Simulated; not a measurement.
Level of theory: DFT PBE, scalar-relativistic, plane waves, PAW. Settings: cutoff 420 eV, Γ-centred meshes spaced at most about 0.3 Å⁻¹ (2π included), Gaussian smearing. No spin polarisation.

Each guess is relaxed in cell and atoms at zero pressure, on a coarse mesh first where it starts far from rest and then on a converged one. The steps can't lower the symmetry of the start, but it can rise. Energies are static (0 K, no zero-point motion).

Two unrelaxed guesses for LuCl3:

A.

```
Lu Cl
1.0
     0.00000    4.01790    4.01790
     4.01790    0.00000    4.01790
     4.01790    4.01790    0.00000
Lu Cl
1 3
Direct
  0.00000 0.00000 0.00000
  0.25000 0.25000 0.25000
  0.75000 0.75000 0.75000
  0.50000 0.50000 0.50000
```

B.

```
Lu Cl
1.0
    -2.94375    2.94375    4.22068
     2.94375   -2.94375    4.22068
     2.94375    2.94375   -4.22068
Lu Cl
1 3
Direct
  0.00000 0.00000 0.00000
  0.75000 0.25000 0.50000
  0.25000 0.75000 0.50000
  0.50000 0.50000 0.00000
```

**Question.** Where do they end, and which end is lower?

**Answer.** B ends lower, by 13 meV/atom. A: Fm-3m at 32.4 Å³/atom → Fm-3m (BiF3 (D0_3) type) at 20.2 Å³/atom; B: I4/mmm at 36.6 Å³/atom → I4/mmm at 20.2 Å³/atom. Counting Cl atoms around Lu (those within 1.25 times the shortest such distance or 1.15 times the sum of covalent radii; a plus sign parts nearer from farther groups), the end of A has Lu 8+6 and the end of B has Lu 12. End of A. Conventional cell: a = 6.861 Å. Around Lu lie 8 Cl at 2.97 Å and 6 Cl at 3.43 Å; Cl on a site of symmetry -43m is surrounded by 4 Cl at 2.97 Å, 4 Lu at 2.97 Å and 6 Cl at 3.43 Å; around Cl on a site of symmetry m-3m lie 8 Cl at 2.97 Å and 6 Lu at 3.43 Å. End of B. Conventional cell: a = 4.518 Å, c = 7.905 Å. Lu is surrounded by 8 Cl at 3.00 Å and 4 Cl at 3.19 Å; Cl on a site of symmetry -4m2 has 4 Cl at 3.00 Å, 4 Lu at 3.00 Å and 4 Cl at 3.19 Å; Cl on a site of symmetry 4/mmm is surrounded by 8 Cl at 3.00 Å and 4 Lu at 3.19 Å.

Ends held by symmetry can be saddle points. Neither end is the lowest form computed: that has space group P6_3/mmc (No. 194), is reached from a Materials Project cell and lies 0.65 eV/atom below the better end. Some structure types and database cells were kept out of the candidates from the start, so a known form may be missing.
